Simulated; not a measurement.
# Band structure of SrGaSnH

```xyz
4
Lattice="4.4829 0.0000 0.0000 -2.2415 3.8823 0.0000 0.0000 0.0000 5.1912" Properties=species:S:1:pos:R:3 pbc="T T T"
Sr    0.0000    0.0000    0.0000
Ga    2.2415    1.2941    3.1178
Sn    0.0000    2.5882    2.3469
H     2.2415    1.2941    4.8621
```

Atom numbers follow the list: Sr1, Ga2, Sn3, H4.

Conventional cell: a = 4.483 Å, b = 4.483 Å, c = 5.191 Å, α = 90.00°, β = 90.00°, γ = 120.00°. Sr (atom 1) has 3 H at 2.61 Å as nearest neighbours. Ga (atom 2) is surrounded by 1 H at 1.74 Å. Around Sn (atom 3) lie 3 Ga at 2.70 Å. H (atom 4) is surrounded by 1 Ga at 1.74 Å.

The cell comes from COD entry 4124022, which wasn't checked; take it as a given geometry.

Spin–orbit coupling is left out, though it moves levels of the heavy atoms by tenths of an eV or more.

Computed with an electronic-structure code, DFT, LDA, all-electron LAPW, scalar-relativistic.

The runs use a Γ-centred 7×7×5 k mesh, Fermi–Dirac smearing of 0.03 eV, basis error target 1 meV/atom, no spin polarisation.

Points in fractions of the reciprocal vectors of this cell: Γ (0, 0, 0), M (0.5, 0, 0), K (0.333, 0.333, 0), A (0, 0, 0.5), L (0.5, 0, 0.5), H (0.333, 0.333, 0.5). The path runs Γ–M–K–Γ–A–L–H–A–L. Energies are in eV from the top of the valence band; (×n) counts levels within 4 meV of each other, which need not be degenerate by symmetry.

Q: List the levels at K between -20 and 4 eV.

A: -17.88, -17.86, -17.85, -15.10, -15.07, -15.05, -15.03, -15.02, -7.34, -7.16, -3.60, -2.95, -0.92, 0.47, 2.32, 3.22.

Q: List the levels at H between -20 and 4 eV.

A: -17.88, -17.87, -17.85, -15.10, -15.07, -15.05, -15.03, -15.02, -7.17, -7.16, -4.14, -2.93, -1.57, 1.42, 3.43 (×2).

Q: List the levels at M between -20 and 4 eV.

A: -17.91, -17.86, -17.80, -15.10, -15.06, -15.05, -15.03, -15.02, -7.95, -6.87, -3.33, -1.54, -1.09, 0.46, 1.25, 2.27, 2.65.

Q: What is the band gap?

A: 0.24 eV, direct at A (0, 0, 0.5) (so small a gap may close at points that the mesh and path miss).

Kohn–Sham gaps of semilocal functionals usually fall short of measured ones.

Timing: the run behind this (4 atoms in its input) took 62 s of wall time on one thread of Intel Xeon 6975P-C (Granite Rapids), with a peak memory of 0.56 GiB. Command: `dft run input.yaml --threads 1 --pin off --max-ram 4096MiB --backend cpu --events-out ev --progress --plain --runs-dir out`. The host was shared, so the time is rough. The program was a development build.
